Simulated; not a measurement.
CuAu3:

```
Au Cu
1.0
     3.98000    0.00000    0.00000
     0.00000    3.98000    0.00000
     0.00000    0.00000    3.98000
Au Cu
3 1
Cartesian
  1.9900 1.9900 0.0000
  1.9900 0.0000 1.9900
  0.0000 1.9900 1.9900
  0.0000 0.0000 0.0000
```

Base run:

| Quantity | Value |
| --- | --- |
| Program | unnamed code |
| Functional | r2SCAN |
| Potentials or basis | all-electron LAPW, scalar-relativistic |
| Cutoff | 244 eV |
| Density cutoff | 975 eV |
| Basis error allowed | 0.002 eV/atom |
| k mesh | 7 × 7 × 7 |
| Occupations | fermi-dirac, width 0.05 eV |
| Spin | no spin polarisation |

Its results: pressure 3.4 GPa.

Question: The run is repeated on the same cell with these changes: functional from r2SCAN to LDA. What comes out?

Answer: Pressure -5.9 GPa.

Not every run made on this cell is shown here.

Timing: of two timed runs behind this (inputs of 4 atoms), the shorter needed 11 s of wall time and the longer 13 s, on 2 threads of AMD EPYC 9R45 (Zen 5). The hosts were shared with other jobs. The program was a development build.
